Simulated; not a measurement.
Crystal: GaAs.

```xyz
2
Lattice="-2.4781 2.6317 1.4848 2.4781 -2.6317 1.4848 2.4781 2.6317 -1.4848" Properties=species:S:1:pos:R:3 pbc="T T T"
As    0.0000    0.0000    2.8284
Ga    0.0000    2.6317    0.3031
```

Measurements of this composition are mostly on another form, of space group No. 216.

Base run:

```yaml
Program: an electronic-structure code
Functional: PBEsol
Potentials_or_basis: built-in PAW
Cutoff: "420 eV (not typed: the program's choice for these potentials)"
k_mesh: 10 × 10 × 10
Occupations: fermi-dirac, width 0.05 eV
Spin: no spin polarisation
```

Its results: band gap on the k mesh none (metal or under the smearing width); pressure -3.8 GPa; largest force 0.021 eV/Å.

Problem. The run is repeated on the same cell with these changes: functional from PBEsol to LDA. What comes out?

Solution. Band gap on the k mesh none (metal or under the smearing width); pressure -5.6 GPa; largest force 0.029 eV/Å.

LDA binds more tightly than PBEsol, so the same cell stands under less pressure.

Caveats: the PAW data sets come from PBE, with cores solved anew for the run's functional, which leaves a small shift of forces and pressure.

Wall time of the runs with 2 atoms in the input: PBEsol band structure, 12 s; LDA band structure, 16 s. They ran on 2 threads of Arm Neoverse V1. This isn't a like-for-like benchmark. The hosts were shared with other jobs. The program was a development build.
